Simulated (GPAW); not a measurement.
Runs of GPAW 26.7.0 on Cu3Pd. The structure is tetragonal, space group P4/mmm (No. 123). The conventional cell has a = 3.697 Å, b = 3.697 Å, c = 3.659 Å, α = 90.00°, β = 90.00°, γ = 90.00°. Pd (site symmetry 4/mmm) has 12 Cu at 2.60 to 2.61 Å as nearest neighbours. Cu (site symmetry 4/mmm) is surrounded by 8 Cu at 2.60 Å and 4 Pd at 2.61 Å. Around Cu (site symmetry mmm) lie 4 Pd at 2.60 Å and 8 Cu at 2.60 to 2.61 Å. 

```csv
level,gap on the mesh (eV),pressure (GPa),relaxed volume (Å³/atom)
PBEsol+D4,none,0.0,12.07
PBEsol+D3(BJ),none,-0.1,11.83
PBEsol,none,0.1,12.32
PBEsol+D3(BJ)+ATM,none,0.0,(a)
PBEsol+D3,none,-0.1,(b)
```

Alike in all rows: task relaxation of cell and atoms; potentials or basis PAW data sets generated in the run's folder for this functional, pw; no spin polarisation; cell relaxed; k mesh 5 × 5 × 5; cutoff (eV) 600; smearing fermi-dirac 0.05 eV.

**Question.** Estimate the missing entries.

**Answer.** (a) 11.98; (b) 11.89.

Caveats: with these Cu and Au data sets, volumes or pressures lay over 1.5 % or 2 GPa off other programs in two to four cells of ten; the real-space grid changes only in steps as the cell moves; pairwise dispersion overbinds metals, which lowers pressure and volume (some runs).

A k mesh can miss the band edges, and the runs leave out spin-orbit coupling on Pd.

A gap of «none» marks a metal or a gap under the smearing width.

Run times: 5 timed runs behind this (inputs of 4 atoms) took 1.7 to 2.4 min of wall time each (median 2.4 min), on one thread of Arm Neoverse V1. Of these: PBEsol cell relaxation, 1.7 min; PBEsol+D3(BJ) cell relaxation, 2.3 min; PBEsol+D3 cell relaxation, 2.4 min; PBEsol+D4 cell relaxation, 2.4 min. This isn't a like-for-like benchmark. The hosts were shared, so the times are rough.
